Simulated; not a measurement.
The system is Sb.

```
CELL_PARAMETERS angstrom
-1.57654 1.57654 2.71194
1.57654 -1.57654 2.71194
1.57654 1.57654 -2.71194
ATOMIC_POSITIONS crystal
Sb 0.00000 0.00000 0.00000
```

This isn't the form of Sb at room conditions, which is rhombohedral.

```yaml
Program: an electronic-structure code
Task: relaxation of cell and atoms
Functional: BLYP
Potentials_or_basis: built-in PAW
Cutoff: "420 eV (not typed: the program's choice for these potentials)"
k_mesh: 12 × 12 × 12
Occupations: fermi-dirac, width 0.05 eV
Spin: no spin polarisation
```

At the start: volume 26.96 Å³/atom.

Problem. Where does the relaxation end?

Solution. It ends after 14 steps and the volume is 32.30 Å³/atom (+19.8 %); space group I4/mmm (No. 139, to 0.05 Å).

The path:
```tsv
step	energy change (eV)	largest force (eV/Å)	volume (Å³)
1	0.0000	0.0000	26.96
2	-0.0722	0.0000	31.08
3	-0.0765	0.0000	30.78
4	-0.0825	0.0000	30.09
5	-0.0867	0.0000	30.75
6	-0.0879	0.0000	31.15
7	-0.0917	0.0000	31.94
8	-0.0921	0.0000	31.78
9	-0.0922	0.0000	31.69
10	-0.0978	0.0000	31.69
11	-0.0996	0.0000	32.02
12	-0.0999	0.0000	32.25
13	-0.0999	0.0000	32.30
14	-0.1000	0.0000	32.30
```

Final structure:
```yaml
crystal:
  lattice:
    - [-1.57625, 1.57625, 3.24959]
    - [1.57625, -1.57625, 3.24959]
    - [1.57625, 1.57625, -3.24959]
  atoms:
    - { symbol: Sb, position: [0.00000, 0.00000, 0.00000] }
```

Caveat: the volume moved by over 15 %; the plane-wave basis is chosen anew once the cell has moved, so the energies of steps on either side of that aren't comparable; the PAW data sets come from PBE, with cores solved anew for the run's functional, which leaves a small shift of forces and pressure.

Cost: the BLYP cell relaxation behind this took 30 s on 2 threads of Arm Neoverse V1, with a peak memory of 0.36 GiB. Launch command: `dft run input.yaml --threads 2 --pin off --max-ram 5632MiB --backend cpu --events-out ev --progress --plain --runs-dir out`. The host was shared with other jobs. The program was a development build.
